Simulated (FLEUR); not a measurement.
# Sn2Pt (Fm-3m) in FLEUR: further runs

The runs below take Sn2Pt through band structure, equation of state, with r2SCAN.

All numbers are computed with FLEUR MaX-R8.1 (later development tree); they aren't measurements. Logs are shortened: lines on timing, memory, paths and dates and some standing lists are left out, and cuts for length are marked.

### 1 The crystal as given

Symmetry: Fm-3m, No. 225, cubic system. Conventional cell: a = 6.425 Å, b = 6.425 Å, c = 6.425 Å, α = 90.00°, β = 90.00°, γ = 90.00°. Pt (site symmetry m-3m) is surrounded by 8 Sn at 2.78 Å. Sn (site symmetry -43m) has 4 Pt at 2.78 Å as nearest neighbours.

### 2 Band structure, r2SCAN

Contents of inp.xml:

```xml
<?xml version="1.0" encoding="UTF-8" standalone="no"?>
<fleurInput fleurInputVersion="0.39">
   <comment>
      Sn2Pt                                                                                               
   </comment>
   <calculationSetup>
      <cutoffs Kmax="4.47" Gmax="13.9" GmaxXC="13.9" numbands="0"/>
      <scfLoop itmax="80" minDistance="0.0001" maxIterBroyd="30" imix="Anderson" alpha="0.05" precondParam="0.0" spinf="2.0" sdNocoIR="T"/>
      <coreElectrons ctail="F" frcor="F" kcrel="0" coretail_lmax="0"/>
      <xcFunctional name="LibXC" relativisticCorrections="F">
         <LibXCName exchange="mgga_x_r2scan" correlation="mgga_c_r2scan"/>
         <AuxGGA exchange="117" correlation="130"/>
      </xcFunctional>
      <magnetism jspins="1"/>
      <soc l_soc="F" theta="0.0" phi="0.0" spav="F"/>
      <expertModes spex="0" secvar="F"/>
      <geometryOptimization l_f="F" forcealpha="1.0" forcemix="BFGS" epsdisp="0.00001" epsforce="0.00001"/>
      <ldaU l_linMix="F" mixParam="0.05" spinf="1.0"/>
   </calculationSetup>
   <cell>
      <bzIntegration valenceElectrons="62.0" mode="hist" fermiSmearingEnergy="0.00183747">
         <kPointListSelection listName="default-1"/>
         <!-- k-points included here -->
         <xi:include xmlns:xi="http://www.w3.org/2001/XInclude" href="kpts.xml"> </xi:include>
      </bzIntegration>
[... 38 lines left out ...]
         <lo type="SCLO" l="0" n="4" eDeriv="0"/>
         <lo type="SCLO" l="1" n="4" eDeriv="0"/>
         <lo type="SCLO" l="1" n="4" eDeriv="1"/>
         <lo type="SCLO" l="2" n="4" eDeriv="2"/>
         <lo type="SCLO" l="3" n="4" eDeriv="2"/>
      </species>
   </atomSpecies>
   <atomGroups>
      <atomGroup species="Platinum (Pt)">
         <relPos label="                   1">.0000000000 .0000000000 .0000000000</relPos>
         <force calculate="T" relaxXYZ="TTT"/>
      </atomGroup>
      <atomGroup species="Tin (Sn)">
         <relPos label="                   2">-1.000/4.000 -1.000/4.000 -1.000/4.000</relPos>
         <relPos label="                   3">1.000/4.000 1.000/4.000 1.000/4.000</relPos>
         <force calculate="T" relaxXYZ="TTT"/>
      </atomGroup>
   </atomGroups>
   <output dos="F" band="F" slice="F">
      <checks vchk="F" cdinf="F"/>
      <bandDOS minEnergy="-.5*Htr" maxEnergy="0.5*Htr" sigma="0.015" storeEVData="T"/>
      <vacuumDOS vacdos="F" integ="F" star="F" nstars="0" locx1="0.0" locy1="0.0" locx2="0.0" locy2="0.0" nstm="0" tworkf="0.0"/>
      <unfoldingBand unfoldBand="F" supercellX="1" supercellY="1" supercellZ="1"/>
      <plotting iplot="0" polar="F">
         <plot TwoD="T" vec1="  1.0  0.0  0.0" vec2="  0.0  1.0  0.0" vec3="  0.0  0.0  1.0" zero="  0.0  0.0  0.0" file="plot"/>
      </plotting>
      <chargeDensitySlicing numkpt="0" minEigenval="0.0" maxEigenval="0.0" nnne="0" pallst="F"/>
      <specialOutput eonly="F"/>
      <moessbauerParams electricFieldGradient="T" isomerShift="T" coreHyperfine="T" valenceHyperfine="T"/>
      <magneticCircularDichroism mcd="F" energyLo="-10.0" energyUp="0.0"/>
   </output>
  <!-- We include the file relax.xml here to enable relaxations (see documentation) -->
  <xi:include xmlns:xi="http://www.w3.org/2001/XInclude" href="relax.xml"> <xi:fallback/> </xi:include>
</fleurInput>
```

Contents of crystal.txt:

```
Sn2Pt
&input cartesian=F /
0.0000000000  3.2125000000  3.2125000000
3.2125000000  0.0000000000  3.2125000000
3.2125000000  3.2125000000  0.0000000000
1.8897261246
1.0 1.0 1.0

3
78 0.0000000000  0.0000000000  0.0000000000
50 0.7500000000  0.7500000000  0.7500000000
50 0.2500000000  0.2500000000  0.2500000000

&kpt div1=7 div2=7 div3=7 gamma=T /
```

Contents of inp.xml (bands):

```
<?xml version="1.0" encoding="UTF-8" standalone="no"?>
<fleurInput fleurInputVersion="0.39">
   <comment>
      Sn2Pt                                                                                               
   </comment>
   <calculationSetup>
      <cutoffs Kmax="4.47" Gmax="13.9" GmaxXC="13.9" numbands="0"/>
      <scfLoop itmax="80" minDistance="0.0001" maxIterBroyd="30" imix="Anderson" alpha="0.05" precondParam="0.0" spinf="2.0" sdNocoIR="T"/>
      <coreElectrons ctail="F" frcor="F" kcrel="0" coretail_lmax="0"/>
      <xcFunctional name="LibXC" relativisticCorrections="F">
         <LibXCName exchange="mgga_x_r2scan" correlation="mgga_c_r2scan"/>
         <AuxGGA exchange="117" correlation="130"/>
      </xcFunctional>
      <magnetism jspins="1"/>
      <soc l_soc="F" theta="0.0" phi="0.0" spav="F"/>
      <expertModes spex="0" secvar="F"/>
      <geometryOptimization l_f="F" forcealpha="1.0" forcemix="BFGS" epsdisp="0.00001" epsforce="0.00001"/>
      <ldaU l_linMix="F" mixParam="0.05" spinf="1.0"/>
   </calculationSetup>
   <cell>
      <bzIntegration valenceElectrons="62.0" mode="hist" fermiSmearingEnergy="0.00183747">
         <kPointListSelection listName="path-1"/>
         <!-- k-points included here -->
         <xi:include xmlns:xi="http://www.w3.org/2001/XInclude" href="kpts.xml"> </xi:include>
      </bzIntegration>
      <!-- symmetry operations included here -->
[... 36 lines left out ...]
         <energyParameters s="5" p="5" d="4" f="4"/>
         <lo type="SCLO" l="0" n="4" eDeriv="0"/>
         <lo type="SCLO" l="1" n="4" eDeriv="0"/>
         <lo type="SCLO" l="1" n="4" eDeriv="1"/>
         <lo type="SCLO" l="2" n="4" eDeriv="2"/>
         <lo type="SCLO" l="3" n="4" eDeriv="2"/>
      </species>
   </atomSpecies>
   <atomGroups>
      <atomGroup species="Platinum (Pt)">
         <relPos label="                   1">.0000000000 .0000000000 .0000000000</relPos>
         <force calculate="T" relaxXYZ="TTT"/>
      </atomGroup>
      <atomGroup species="Tin (Sn)">
         <relPos label="                   2">-1.000/4.000 -1.000/4.000 -1.000/4.000</relPos>
         <relPos label="                   3">1.000/4.000 1.000/4.000 1.000/4.000</relPos>
         <force calculate="T" relaxXYZ="TTT"/>
      </atomGroup>
   </atomGroups>
   <output dos="F" band="T" slice="F">
      <checks vchk="F" cdinf="F"/>
      <bandDOS minEnergy="-.5*Htr" maxEnergy="0.5*Htr" sigma="0.015" storeEVData="T"/>
      <vacuumDOS vacdos="F" integ="F" star="F" nstars="0" locx1="0.0" locy1="0.0" locx2="0.0" locy2="0.0" nstm="0" tworkf="0.0"/>
      <unfoldingBand unfoldBand="F" supercellX="1" supercellY="1" supercellZ="1"/>
      <plotting iplot="0" polar="F">
         <plot TwoD="T" vec1="  1.0  0.0  0.0" vec2="  0.0  1.0  0.0" vec3="  0.0  0.0  1.0" zero="  0.0  0.0  0.0" file="plot"/>
      </plotting>
      <chargeDensitySlicing numkpt="0" minEigenval="0.0" maxEigenval="0.0" nnne="0" pallst="F"/>
      <specialOutput eonly="F"/>
      <moessbauerParams electricFieldGradient="T" isomerShift="T" coreHyperfine="T" valenceHyperfine="T"/>
      <magneticCircularDichroism mcd="F" energyLo="-10.0" energyUp="0.0"/>
   </output>
  <!-- We include the file relax.xml here to enable relaxations (see documentation) -->
  <xi:include xmlns:xi="http://www.w3.org/2001/XInclude" href="relax.xml"> <xi:fallback/> </xi:include>
</fleurInput>
```

Potentials or basis: all-electron, FLAPW.

Command:

```sh
inpgen -f crystal.txt -profile fastHighL
# inp.xml edited to the form shown
fleur_MPI
fleur_MPI   # second run, on inp.xml (bands)
```

What it wrote:

```text
Welcome to FLEUR        (www.flapw.de)
      MaX-Release 8.1          (www.max-centre.eu)
 func_ids         498         497         498         497
 MetaGGA potential functional detected - V_tau will be computed
 Auxiliary Potential for radial basis: exchange=         117  correlation=         130
The functional 'Re-regularized SCAN exchange by Furness et al' is an exchange functional, it belongs to the 'MGGA' family and is defined in the reference(s):
[1] J. W. Furness, A. D. Kaplan, J. Ning, J. P. Perdew, and J. Sun.,  J. Phys. Chem. Lett. 11, 8208-8215 (2020)
[2] J. W. Furness, A. D. Kaplan, J. Ning, J. P. Perdew, and J. Sun.,  J. Phys. Chem. Lett. 11, 9248-9248 (2020)
The functional 'Re-regularized SCAN correlation by Furness et al' is a correlation functional, it belongs to the 'MGGA' family and is defined in the reference(s):
[1] J. W. Furness, A. D. Kaplan, J. Ning, J. P. Perdew, and J. Sun.,  J. Phys. Chem. Lett. 11, 8208-8215 (2020)
[2] J. W. Furness, A. D. Kaplan, J. Ning, J. P. Perdew, and J. Sun.,  J. Phys. Chem. Lett. 11, 9248-9248 (2020)
 Using same functional for VXC and EXC

 ========== k-point set info ==========
 Selected k-point list: default-1
 k-point list type: mesh
 7 x 7 x 7
 Number of k points: 20

 ------------Calculation Setup---------------------------
 Number of MPI-tasks      :            1
 Number of PE/node        :            1
 Number of OMP-threads    :            1
 Most efficient MPI parallelization for:
           1           2           4           5          10          20
 Additional eigenvalue parallelization possible
 Number of basis functions:          788
 Approximate size of matrices (H+S) per k-point:         0.009 GB
 --------------------------------------------------------
The functional 'Hammer, Hansen, and Norskov' is an exchange functional, it belongs to the 'GGA' family and is defined in the reference(s):
[... 6 lines left out ...]
 Reset of history
 Reset of history
 Iteration:     1   Distance:      40.24571672 me/bohr^3
The functional 'Hammer, Hansen, and Norskov' is an exchange functional, it belongs to the 'GGA' family and is defined in the reference(s):
[1] B. Hammer, L. B. Hansen, and J. K. Nørskov.,  Phys. Rev. B 59, 7413 (1999)
The functional 'Perdew, Burke & Ernzerhof' is a correlation functional, it belongs to the 'GGA' family and is defined in the reference(s):
[1] J. P. Perdew, K. Burke, and M. Ernzerhof.,  Phys. Rev. Lett. 77, 3865 (1996)
[2] J. P. Perdew, K. Burke, and M. Ernzerhof.,  Phys. Rev. Lett. 78, 1396 (1997)
 Using same functional for VXC and EXC
 Iteration:     2   Distance:      37.89212526 me/bohr^3
The functional 'Hammer, Hansen, and Norskov' is an exchange functional, it belongs to the 'GGA' family and is defined in the reference(s):
[1] B. Hammer, L. B. Hansen, and J. K. Nørskov.,  Phys. Rev. B 59, 7413 (1999)
The functional 'Perdew, Burke & Ernzerhof' is a correlation functional, it belongs to the 'GGA' family and is defined in the reference(s):
[1] J. P. Perdew, K. Burke, and M. Ernzerhof.,  Phys. Rev. Lett. 77, 3865 (1996)
[2] J. P. Perdew, K. Burke, and M. Ernzerhof.,  Phys. Rev. Lett. 78, 1396 (1997)
 Using same functional for VXC and EXC
 Iteration:     3   Distance:      35.96904347 me/bohr^3
The functional 'Hammer, Hansen, and Norskov' is an exchange functional, it belongs to the 'GGA' family and is defined in the reference(s):
[1] B. Hammer, L. B. Hansen, and J. K. Nørskov.,  Phys. Rev. B 59, 7413 (1999)
The functional 'Perdew, Burke & Ernzerhof' is a correlation functional, it belongs to the 'GGA' family and is defined in the reference(s):
[1] J. P. Perdew, K. Burke, and M. Ernzerhof.,  Phys. Rev. Lett. 77, 3865 (1996)
[2] J. P. Perdew, K. Burke, and M. Ernzerhof.,  Phys. Rev. Lett. 78, 1396 (1997)
 Using same functional for VXC and EXC
 Iteration:     4   Distance:       4.09220115 me/bohr^3
The functional 'Hammer, Hansen, and Norskov' is an exchange functional, it belongs to the 'GGA' family and is defined in the reference(s):
[1] B. Hammer, L. B. Hansen, and J. K. Nørskov.,  Phys. Rev. B 59, 7413 (1999)
The functional 'Perdew, Burke & Ernzerhof' is a correlation functional, it belongs to the 'GGA' family and is defined in the reference(s):
[1] J. P. Perdew, K. Burke, and M. Ernzerhof.,  Phys. Rev. Lett. 77, 3865 (1996)
[2] J. P. Perdew, K. Burke, and M. Ernzerhof.,  Phys. Rev. Lett. 78, 1396 (1997)
 Using same functional for VXC and EXC
 Iteration:     5   Distance:       1.51387730 me/bohr^3
The functional 'Hammer, Hansen, and Norskov' is an exchange functional, it belongs to the 'GGA' family and is defined in the reference(s):
[1] B. Hammer, L. B. Hansen, and J. K. Nørskov.,  Phys. Rev. B 59, 7413 (1999)
The functional 'Perdew, Burke & Ernzerhof' is a correlation functional, it belongs to the 'GGA' family and is defined in the reference(s):
[1] J. P. Perdew, K. Burke, and M. Ernzerhof.,  Phys. Rev. Lett. 77, 3865 (1996)
[2] J. P. Perdew, K. Burke, and M. Ernzerhof.,  Phys. Rev. Lett. 78, 1396 (1997)
 Using same functional for VXC and EXC
 Iteration:     6   Distance:       0.92619279 me/bohr^3
The functional 'Hammer, Hansen, and Norskov' is an exchange functional, it belongs to the 'GGA' family and is defined in the reference(s):
[1] B. Hammer, L. B. Hansen, and J. K. Nørskov.,  Phys. Rev. B 59, 7413 (1999)
The functional 'Perdew, Burke & Ernzerhof' is a correlation functional, it belongs to the 'GGA' family and is defined in the reference(s):
[1] J. P. Perdew, K. Burke, and M. Ernzerhof.,  Phys. Rev. Lett. 77, 3865 (1996)
[2] J. P. Perdew, K. Burke, and M. Ernzerhof.,  Phys. Rev. Lett. 78, 1396 (1997)
 Using same functional for VXC and EXC
[... 40 lines left out ...]
[2] J. P. Perdew, K. Burke, and M. Ernzerhof.,  Phys. Rev. Lett. 78, 1396 (1997)
 Using same functional for VXC and EXC
 Iteration:    13   Distance:       0.00781232 me/bohr^3
The functional 'Hammer, Hansen, and Norskov' is an exchange functional, it belongs to the 'GGA' family and is defined in the reference(s):
[1] B. Hammer, L. B. Hansen, and J. K. Nørskov.,  Phys. Rev. B 59, 7413 (1999)
The functional 'Perdew, Burke & Ernzerhof' is a correlation functional, it belongs to the 'GGA' family and is defined in the reference(s):
[1] J. P. Perdew, K. Burke, and M. Ernzerhof.,  Phys. Rev. Lett. 77, 3865 (1996)
[2] J. P. Perdew, K. Burke, and M. Ernzerhof.,  Phys. Rev. Lett. 78, 1396 (1997)
 Using same functional for VXC and EXC
 Iteration:    14   Distance:       0.00085511 me/bohr^3
The functional 'Hammer, Hansen, and Norskov' is an exchange functional, it belongs to the 'GGA' family and is defined in the reference(s):
[1] B. Hammer, L. B. Hansen, and J. K. Nørskov.,  Phys. Rev. B 59, 7413 (1999)
The functional 'Perdew, Burke & Ernzerhof' is a correlation functional, it belongs to the 'GGA' family and is defined in the reference(s):
[1] J. P. Perdew, K. Burke, and M. Ernzerhof.,  Phys. Rev. Lett. 77, 3865 (1996)
[2] J. P. Perdew, K. Burke, and M. Ernzerhof.,  Phys. Rev. Lett. 78, 1396 (1997)
 Using same functional for VXC and EXC
 Iteration:    15   Distance:       0.00010052 me/bohr^3
The functional 'Hammer, Hansen, and Norskov' is an exchange functional, it belongs to the 'GGA' family and is defined in the reference(s):
[1] B. Hammer, L. B. Hansen, and J. K. Nørskov.,  Phys. Rev. B 59, 7413 (1999)
The functional 'Perdew, Burke & Ernzerhof' is a correlation functional, it belongs to the 'GGA' family and is defined in the reference(s):
[1] J. P. Perdew, K. Burke, and M. Ernzerhof.,  Phys. Rev. Lett. 77, 3865 (1996)
[2] J. P. Perdew, K. Burke, and M. Ernzerhof.,  Phys. Rev. Lett. 78, 1396 (1997)
 Using same functional for VXC and EXC
 Iteration:    16   Distance:       0.00025438 me/bohr^3
The functional 'Hammer, Hansen, and Norskov' is an exchange functional, it belongs to the 'GGA' family and is defined in the reference(s):
[1] B. Hammer, L. B. Hansen, and J. K. Nørskov.,  Phys. Rev. B 59, 7413 (1999)
The functional 'Perdew, Burke & Ernzerhof' is a correlation functional, it belongs to the 'GGA' family and is defined in the reference(s):
[1] J. P. Perdew, K. Burke, and M. Ernzerhof.,  Phys. Rev. Lett. 77, 3865 (1996)
[2] J. P. Perdew, K. Burke, and M. Ernzerhof.,  Phys. Rev. Lett. 78, 1396 (1997)
 Using same functional for VXC and EXC
 Iteration:    17   Distance:       0.00001382 me/bohr^3

 ********************************************************************
 Run finished successfully
 Stop message:
   all done
 ********************************************************************
```

It took 2.2 min on 1 thread of Arm Neoverse V1, shared host; peak memory 0.09 GiB.

Results:

```yaml
Free_energy: -838204.0450 eV
Band_gap_along_the_path: none (metal or under the smearing width)
Valence_electrons_inside_the_program's_atomic_spheres: Pt 17.24; Sn 19.07 (radii Pt 2.66, Sn 2.19 bohr)
```

Levels at the corners of the path, in eV from the Fermi level:
| point | band 28 | band 29 | band 30 | band 31 | band 32 | band 33 | band 34 | band 35 |
| --- | --- | --- | --- | --- | --- | --- | --- | --- |
| Γ | -3.98 | -2.80 | 2.46 | 2.46 | 2.46 | 2.73 | 2.73 | 2.73 |
| X | -3.86 | -3.86 | -3.69 | -3.69 | -0.56 | 2.18 | 7.52 | 7.52 |
| W | -4.00 | -4.00 | -3.85 | -2.48 | 2.29 | 2.29 | 4.51 | 5.20 |
| K | -4.38 | -3.92 | -3.27 | -2.52 | 0.37 | 3.75 | 5.03 | 5.22 |
| Γ | -3.98 | -2.80 | 2.46 | 2.46 | 2.46 | 2.73 | 2.73 | 2.73 |
| L | -3.92 | -3.92 | -0.84 | -0.84 | 0.89 | 1.11 | 2.87 | 2.87 |
| U | -4.38 | -3.92 | -3.27 | -2.52 | 0.37 | 3.75 | 5.03 | 5.22 |
| W | -4.00 | -4.00 | -3.85 | -2.48 | 2.29 | 2.29 | 4.51 | 5.20 |
| L | -3.92 | -3.92 | -0.84 | -0.84 | 0.89 | 1.11 | 2.87 | 2.87 |
| K | -4.38 | -3.92 | -3.27 | -2.52 | 0.37 | 3.75 | 5.03 | 5.22 |
| U | -4.38 | -3.92 | -3.27 | -2.52 | 0.37 | 3.75 | 5.03 | 5.22 |
| X | -3.86 | -3.86 | -3.69 | -3.69 | -0.56 | 2.18 | 7.52 | 7.52 |

Core levels (eV from the Fermi level):
| atom | levels |
| --- | --- |
| 1 Pt | 1s1/2 -78315.2, 2s1/2 -13744.9, 2p1/2 -13170.6, 2p3/2 -11441.4, 3s1/2 -3226.3, 3p1/2 -2969.1, 3p3/2 -2589.0, 4s1/2 -691.2, 3d3/2 -2162.1, 3d5/2 -2080.2, 4p1/2 -582.2, 4p3/2 -491.7, 4d3/2 -313.5, 4d5/2 -296.7, 4f5/2 -69.1, 4f7/2 -65.6 |
| 2 Sn | 1s1/2 -28993.2, 2s1/2 -4372.3, 2p1/2 -4083.2, 2p3/2 -3852.6, 3s1/2 -840.6, 3p1/2 -723.3, 3p3/2 -681.1, 3d3/2 -474.1, 3d5/2 -465.4 |
| 3 Sn | 1s1/2 -28993.2, 2s1/2 -4372.3, 2p1/2 -4083.2, 2p3/2 -3852.6, 3s1/2 -840.6, 3p1/2 -723.3, 3p3/2 -681.1, 3d3/2 -474.1, 3d5/2 -465.4 |

Caveat: the meta-GGA is that of a development version, with a GGA for the radial functions and cores and without core tails; spin-orbit coupling is left out, which moves the levels of the heavy elements.

### 3 Equation of state, r2SCAN, 20.78 Å³/atom (volume scaled by 0.94)

Changes to inp.xml since step 2:

```diff
@@ -6,3 +6,3 @@
    <calculationSetup>
-      <cutoffs Kmax="4.47" Gmax="13.9" GmaxXC="13.9" numbands="0"/>
+      <cutoffs Kmax="4.62" Gmax="14.3" GmaxXC="14.3" numbands="0"/>
       <scfLoop itmax="80" minDistance="0.0001" maxIterBroyd="30" imix="Anderson" alpha="0.05" precondParam="0.0" spinf="2.0" sdNocoIR="T"/>
@@ -27,3 +27,3 @@
       <xi:include xmlns:xi="http://www.w3.org/2001/XInclude" href="sym.xml"> </xi:include>
-      <bulkLattice scale="1.0">
+      <bulkLattice scale="0.9795861087">
          <bravaisMatrix>
@@ -37,3 +37,3 @@
       <species name="Platinum (Pt)" element="Pt" atomicNumber="78">
-         <mtSphere radius="2.66" gridPoints="879" logIncrement="0.015"/>
+         <mtSphere radius="2.6" gridPoints="879" logIncrement="0.015"/>
          <atomicCutoffs lmax="10" lnonsphr="10"/>
@@ -54,3 +54,3 @@
       <species name="Tin (Sn)" element="Sn" atomicNumber="50">
-         <mtSphere radius="2.19" gridPoints="725" logIncrement="0.018"/>
+         <mtSphere radius="2.12" gridPoints="725" logIncrement="0.018"/>
          <atomicCutoffs lmax="9" lnonsphr="9"/>
```

Potentials or basis: all-electron, FLAPW.

Command:

```sh
inpgen -f crystal.txt -profile fastHighL
# inp.xml edited to the form shown
fleur_MPI
```

Run time: 2 min. Hardware: 1 thread of Arm Neoverse V1, shared host; peak memory 0.1 GiB.

Results (log left out):

| Quantity | Value |
| --- | --- |
| Free energy | -838203.8576 eV |
| Band gap on the k mesh | none (metal or under the smearing width) |
| Valence electrons inside the program's atomic spheres | Pt 17.14; Sn 18.89 (radii Pt 2.6, Sn 2.12 bohr) |

Caveat: the meta-GGA is that of a development version, with a GGA for the radial functions and cores and without core tails.

### 4 Equation of state, r2SCAN, 21.22 Å³/atom (volume scaled by 0.96)

Changes to inp.xml since step 3:

```diff
@@ -27,3 +27,3 @@
       <xi:include xmlns:xi="http://www.w3.org/2001/XInclude" href="sym.xml"> </xi:include>
-      <bulkLattice scale="0.9795861087">
+      <bulkLattice scale="0.9864848297">
          <bravaisMatrix>
```

Command:

```sh
inpgen -f crystal.txt -profile fastHighL
# inp.xml edited to the form shown
fleur_MPI
```

Wall time 2.1 min (1 thread of Arm Neoverse V1, shared host); peak memory 0.09 GiB.

It converged, with:

| Property | Result |
| --- | --- |
| Free energy | -838203.9442 eV |
| Band gap on the k mesh | none (metal or under the smearing width) |
| Valence electrons inside the program's atomic spheres | Pt 17.10; Sn 18.88 (radii Pt 2.6, Sn 2.12 bohr) |

Caveat: the meta-GGA is that of a development version, with a GGA for the radial functions and cores and without core tails.

(Part 1 of 2 ends here.)
